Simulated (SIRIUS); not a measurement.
HgS: equation of state with PBEsol

Crystal: HgS.

```xyz
2
Lattice="0.0000 2.9259 2.9259 2.9259 0.0000 2.9259 2.9259 2.9259 0.0000" Properties=species:S:1:pos:R:3 pbc="T T T"
Hg    0.0000    0.0000    0.0000
S     4.3888    4.3888    4.3888
```

Measurements of this composition are mostly on another form, of space group No. 152.

- Program: SIRIUS 7.10.0
- Task: equation of state
- Functional: PBEsol
- Potentials or basis: PseudoDojo 0.4.1 PBEsol standard (scalar relativistic)
- Cutoff: 915 eV
- Density cutoff: 3659 eV
- k mesh: 8 × 8 × 8
- Occupations: fermi-dirac, width 0.05 eV
- Spin: no spin polarisation

The equilibrium volume is 25.33 Å³/atom, the bulk modulus is 60 GPa and the pressure derivative of the bulk modulus is 4.9.

Energy against volume, from the lowest point:
```csv
volume (Å³/atom),energy (meV/atom)
23.544,27.23
24.045,13.38
24.546,4.59
25.047,0.29
25.548,0.00
26.049,3.26
26.550,9.69
```

All runs of the series together: 5.2 min on 1 thread of Arm Neoverse V2 (shared host).

Spin-orbit coupling is left out, which matters for the levels of Hg. Zero-point motion and thermal expansion aren't in these numbers.
